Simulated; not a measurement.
Sb: the effect of target pressure

The system is Sb.

```xyz
1
Lattice="-1.5765 1.5765 2.7119 1.5765 -1.5765 2.7119 1.5765 1.5765 -2.7119" Properties=species:S:1:pos:R:3 pbc="T T T"
Sb    0.0000    0.0000    0.0000
```

This isn't the form of Sb at room conditions, which is rhombohedral.

Alike in all runs:

```yaml
Program: an electronic-structure code
Task: relaxation of cell and atoms
Functional: PBEsol
Potentials_or_basis: built-in PAW
Cutoff: "420 eV (not typed: the program's choice for these potentials)"
k_mesh: 12 × 12 × 12
Occupations: fermi-dirac, width 0.05 eV
Spin: no spin polarisation
```

Each run relaxes the cell or the atoms first.

```tsv
target pressure	relaxed volume (Å³/atom)
0 GPa	?
2 GPa	25.60
5 GPa	24.69
10 GPa	23.47
20 GPa	21.69
30 GPa	20.42
```

Question: What does the run with target pressure 0 GPa give?

Answer: Relaxed volume 26.31 Å³/atom.

Worked out: In Murnaghan's law V^(-B') rises as a straight line in P. The other rows fit best with B' = 3.9, V0 = 26.31 Å³/atom and B0 = 69 GPa, which gives 26.31 Å³/atom at 0 GPa, against the run's 26.31.

Caveats: the plane-wave basis is chosen anew once the cell has moved, so the energies of steps on either side of that aren't comparable; the PAW data sets come from PBE, with cores solved anew for the run's functional, which leaves a small shift of forces and pressure; the volume moved by over 15 % (some runs).

Run times: 6 timed runs behind this (PBEsol cell relaxation) took 11 to 16 s of wall time each (median 12 s), on 2 threads of AMD EPYC 7R43 (Zen 3). Launch command: `dft run input.yaml --threads 2 --pin off --max-ram 5632MiB --backend cpu --events-out ev --progress --plain --runs-dir out`. The hosts were shared with other jobs. The program was a development build.
